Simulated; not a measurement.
## KCoF3 (Pm-3m)

All numbers are calculated (PBE+U, U_eff = 3.0 eV (Dudarev form) on Co d, fully localised double counting, collinear spin, scalar-relativistic, 420 eV, PAW set soft_2, 5×5×5 mesh, Gaussian smearing of 0.05 eV) with a plane-wave PAW code.

```xyz
5
Lattice="4.0710 0.0000 0.0000 0.0000 4.0710 0.0000 0.0000 0.0000 4.0710" Properties=species:S:1:pos:R:3 pbc="T T T"
K     0.0000    0.0000    0.0000
Co    2.0355    2.0355    2.0355
F     0.0000    2.0355    2.0355
F     2.0355    0.0000    2.0355
F     2.0355    2.0355    0.0000
```

The structure is that of a cell as deposited in COD, unrelaxed.

Cell and atoms stay fixed. Atoms count from 1 in the text and from 0 in parts of the program's output.

Two runs on this cell converged from different starts. The ends of their outputs, energies left out (λ are the eigenvalues of a shell's occupation matrix):

Run A:

```
Magnetization: 3.0000 μB (25.0000 up, 22.0000 down)
Absolute magnetization: 3.0127 μB (∫|ρ↑−ρ↓|, with the PAW one-centre terms)
Per-site moments (μB) at R_I (Å): [(-0.00051, 1.18744), (2.61493, 0.83964), (0.07078, 0.83964), (0.04532, 0.83964), (0.07078, 0.83964)]
Fermi energy:    6.852679 eV
--- Forces (eV/Å), atoms counted from 1 ---
  atom   1  K      0.00000000     0.00000000     0.00000000
  atom   2  Co     0.00000000     0.00000000     0.00000000
  atom   3  F      0.00000000     0.00000000     0.00000000
  atom   4  F      0.00000000     0.00000000     0.00000000
  atom   5  F      0.00000000     0.00000000     0.00000000
--- Stress (GPa, compression-positive) ---
        2.608003       0.000000       0.000000
        0.000000       6.321108       0.000000
        0.000000       0.000000       2.608003
  P = ⅓ Tr σ = 3.8457 GPa (38.457 kbar)
--- Löwdin populations: 5 sites ---
  site symbol       q [e]    m [muB]
     0      K      8.1845     0.0003
     1     Co     15.6163     2.7589
     2      F      7.6728     0.0869
     3      F      7.6868     0.0587
     4      F      7.6728     0.0869
--- Occupation matrices: 1 shell (run DFT+U table (all-electron-ortho-atomic); ε = 2.13e-3) ---
  Co1 d_3D up     Tr n = 4.9903  λ = 0.996 0.996 0.999 0.999 0.999
  Co1 d_3D dn     Tr n = 2.2292  λ = 0.041 0.088 0.106 0.997 0.997
```

Run B:

```
Magnetization: 3.0000 μB (25.0000 up, 22.0000 down)
Absolute magnetization: 3.0188 μB (∫|ρ↑−ρ↓|, with the PAW one-centre terms)
Per-site moments (μB) at R_I (Å): [(-0.00048, 1.18744), (2.61459, 0.83964), (0.06040, 0.83964), (0.06040, 0.83964), (0.06040, 0.83964)]
Fermi energy:    6.951729 eV
--- Forces (eV/Å), atoms counted from 1 ---
  atom   1  K      0.00000000     0.00000000     0.00000000
  atom   2  Co     0.00000000     0.00000000     0.00000000
  atom   3  F      0.00000000     0.00000000     0.00000000
  atom   4  F      0.00000000     0.00000000     0.00000000
  atom   5  F      0.00000000     0.00000000     0.00000000
--- Stress (GPa, compression-positive) ---
        4.156913      -0.017944       0.017944
       -0.017944       4.156913       0.017944
        0.017944       0.017944       4.156913
  P = ⅓ Tr σ = 4.1569 GPa (41.569 kbar)
--- Löwdin populations: 5 sites ---
  site symbol       q [e]    m [muB]
     0      K      8.1846     0.0004
     1     Co     15.6099     2.7665
     2      F      7.6796     0.0750
     3      F      7.6796     0.0750
     4      F      7.6796     0.0750
--- Occupation matrices: 1 shell (run DFT+U table (all-electron-ortho-atomic); ε = 5.91e-3) ---
  Co1 d_3D up     Tr n = 4.9906  λ = 0.996 0.996 0.999 0.999 0.999
  Co1 d_3D dn     Tr n = 2.2224  λ = 0.040 0.094 0.094 0.997 0.997
```

Q: Which run lies higher in energy, by how much, and why?

A: Run A, by 31.4 meV/atom. Run A has 7 d electrons in filled orbitals, 3 of them unpaired, the high-spin filling, a gap of 2.19 eV and a whole-number cell moment of 3 μB, as a collinear insulator must have; run B has 7 d electrons in filled orbitals, 3 of them unpaired, the high-spin filling, a gap of 2.68 eV and a whole-number cell moment of 3 μB, as a collinear insulator must have. Run A kept 16 symmetry operations, run B 12. Both fill the same number of orbitals in each spin, so they differ in which orbitals are filled. With J = 0 the Hubbard energy is (U/2) Σ λ(1 − λ), a penalty on fractional natural occupations. The sums Σ λ(1 − λ) over the cell's shells are 0.22 for run B and 0.23 for run A, which at U/2 = 1.50 eV give 0.34 and 0.34 eV per cell. The two differ by 0.01 eV, within U times the program's tolerance on the occupations (0.006), so the Hubbard term itself makes little of the difference of 0.16 eV per cell, though U shapes both states.

With one Co ion in the cell, Co moments can't oppose each other.

In the lower state the fixed cell carries a pressure of 4.2 GPa (the cell is smaller than this level of theory would relax to); relaxing would change energies and could change the order of close states.

Run A started from: natural orbitals of the symmetric run, filled by rank, moments Co2 3.00 μB, occupations held for 10 iterations. Run B started from atoms, default search, moments Co2 3.00 μB. At this level the cell was started in 11 ways. Run B holds the lowest state found for this cell, which doesn't make it the ground state. The value of U was drawn from a range and not derived for this compound; another value can change gaps, moments and the order of states. Gaps are Kohn–Sham gaps over the k-mesh alone and may be smaller between its points.

Run times: 11 timed runs behind this (inputs of 5 atoms) took 2 to 63 s of wall time each (median 10 s), on 4 threads of Arm Neoverse V1. Launch command: `dft run input.yaml --threads 4 --pin off --max-ram 6144MiB --backend cpu --events-out ev --progress --plain --runs-dir out`. The hosts were shared, and the program was a development build.
